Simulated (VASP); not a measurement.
Here is a VASP 6.6.1 calculation.

Contents of POSCAR:

```
MgZnO2
1.0
    3.3057012125      0.0000000000      0.0000000000
   -1.6528506062      2.8628212273      0.0000000000
    0.0000000000      0.0000000000      5.2091000000
Zn Mg O
1 1 2
Direct
    0.6666666667      0.3333333333      0.0031840000
    0.3333333333      0.6666666667      0.4967400000
    0.6666666667      0.3333333333      0.3893440000
    0.3333333333      0.6666666667      0.8827320000
```

INCAR.step1

```
SYSTEM = MgZnO2
  PREC = Accurate
  ENCUT = 450
  EDIFF = 1E-8
  ISMEAR = 0
  SIGMA = 0.01
  LREAL = .False.
  LASPH = .True.
  NELM = 80
  ALGO = Normal
  LWAVE = .True.
  LCHARG = .False.
```

INCAR.step2

```
SYSTEM = MgZnO2
  PREC = Accurate
  ENCUT = 450
  EDIFF = 1E-8
  ISMEAR = 0
  SIGMA = 0.01
  LREAL = .False.
  LASPH = .True.
  NELM = 1
  ALGO = Exact
  LWAVE = .True.
  LCHARG = .False.
  NBANDS = 124
  LOPTICS = .True.
  ISTART = 1
```

File INCAR.step3:

```
SYSTEM = MgZnO2
  PREC = Accurate
  ENCUT = 450
  EDIFF = 1E-8
  ISMEAR = 0
  SIGMA = 0.01
  LREAL = .False.
  LASPH = .True.
  ALGO = EVGW0
  LWAVE = .False.
  LCHARG = .False.
  NELMGW = 1
  NBANDS = 124
  ENCUTGW = 100
  NOMEGA = 50
  PRECFOCK = Fast
  ISTART = 1
  NBANDSGW = 21
```

The input KPOINTS:

```
regular mesh
0
Gamma
  4 4 4
  0 0 0
```

Potentials or basis: VASP PAW LDA potentials, release 64 (Zn_GW, Mg_GW, O_GW).

Run with:

```sh
$ cat potpaw_LDA.64/Zn_GW/POTCAR potpaw_LDA.64/Mg_GW/POTCAR potpaw_LDA.64/O_GW/POTCAR > POTCAR
$ cp INCAR.step1 INCAR
$ mpirun -np 1 vasp_std > vasp.out
$ cp INCAR.step2 INCAR
$ mpirun -np 1 vasp_std > vasp.out
$ cp INCAR.step3 INCAR
$ mpirun -np 1 vasp_std > vasp.out
```

(1) Predict the quasiparticle gap.

(2) Estimate the least direct quasiparticle gap.

(3) Estimate the band gap on the k mesh, mean-field level.

Answers

(1) 3.50 eV.

(2) 3.50 eV.

(3) 1.65 eV, direct.

Caveat: the k mesh is coarse (spacing up to 0.55 Å⁻¹), so the values aren't converged; bands, screening cutoff and mesh are small and nothing is extrapolated, so the quasiparticle values aren't converged.

Timing: the VASP run behind this (4 atoms in its input) took 5.2 min of wall time on one MPI rank of AMD EPYC 9R14 (Zen 4). The host was shared, so the time is rough.
